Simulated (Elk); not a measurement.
Runs of Elk 11.2.3 (patched build) on Na2S. Symmetry: Fm-3m, No. 225, cubic system. Conventional cell: a = 6.547 Å, b = 6.547 Å, c = 6.547 Å, α = 90.00°, β = 90.00°, γ = 90.00°. S (site symmetry m-3m) has 8 Na at 2.83 Å as nearest neighbours. Na (site symmetry -43m) has 4 S at 2.83 Å as nearest neighbours. 

| task | level | potentials or basis | band path | tasks | muffin-tin radii | gmaxvr | lmaxapw | rgkmax | gap on the mesh (eV) |
| --- | --- | --- | --- | --- | --- | --- | --- | --- | --- |
| band structure | TB-mBJ | APW+lo | G-X-W-K-G-L-U-W-L-K | [0, 21] | S 2.2, Na 2.2 bohr | 14 | 9 | 8 | 4.77 |
| band structure | PBEsol | APW+lo | G-X-W-K-G-L-U-W-L-K | [0, 21] | S 2.2, Na 2.2 bohr | 14 | 9 | 8 | 2.36 |
| band structure | LDA | APW+lo | G-X-W-K-G-L-U-W-L-K | [0, 21] | S 2.2, Na 2.2 bohr | 14 | 9 | 8 | (a) |
| single point | PBEsol | APW+lo converged | - | [0, 33, 43, 53] | Na 2.2, S 2.2 bohr | 20 | 10 | 10 | 2.36 |

Alike in all rows: no spin polarisation; cell as given; k mesh 7 × 7 × 7; smearing fermi-dirac 0.05 eV.

Task: Fill in the values left out.

Result: (a) 2.24.

Caveats: this is a model potential without an energy functional, so only levels have meaning (some runs).

Wall-clock times with 3 atoms in the input: LDA band structure, 5.3 s; PBEsol band structure, 6 s; TB-mBJ band structure, 14 s; PBEsol single point, 18 s. They ran on 8 threads of AMD EPYC 9R45 (Zen 5). Launch command: `OMP_NUM_THREADS=8 elk`. Each time covers all that its run computed. The hosts were shared, so the times are rough.
